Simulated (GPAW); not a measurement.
The system is Ag.

```
Ag
1.0
    -1.65565    1.65565    1.65565
     1.65565   -1.65565    1.65565
     1.65565    1.65565   -1.65565
Ag
1
Cartesian
  0.0000 0.0000 0.0000
```

This isn't the form of Ag at room conditions, which is fcc.

- Program: GPAW 26.7.0
- Task: relaxation of cell and atoms
- Functional: PBEsol
- Dispersion: D4
- Potentials or basis: PAW data sets generated in the run's folder for this functional
- Cutoff: 600 eV
- Basis: pw
- k mesh: 11 × 11 × 11
- Occupations: fermi-dirac, width 0.05 eV
- Spin: no spin polarisation

At the start: pressure -9.9 GPa; volume 18.15 Å³/atom.

Q: How do energy, volume and symmetry change on relaxing?

A: Over 4 steps the energy falls by 61.0 meV/atom and the volume is 16.39 Å³/atom (-9.7 %); space group Im-3m (No. 229, to 0.05 Å).

Step by step:
```csv
step,energy change (eV),largest force (eV/Å),pressure (GPa),volume (Å³)
1,0.0000,0.0000,-9.87,18.15
2,-0.0428,0.0000,-6.04,17.30
3,-0.0601,0.0000,1.51,16.18
4,-0.0610,0.0000,-0.14,16.39
```

Final structure:
```
Ag
1.0
    -1.60019    1.60019    1.60019
     1.60019   -1.60019    1.60019
     1.60019    1.60019   -1.60019
Ag
1
Direct
  0.00000 0.00000 0.00000
```

Caveat: the real-space grid changes only in steps as the cell moves; pairwise dispersion overbinds metals, which lowers pressure and volume.

Cost: the PBEsol+D4 cell relaxation behind this took 71 s of wall time on one thread of Arm Neoverse N1. The host was shared with other jobs, which can slow a run.
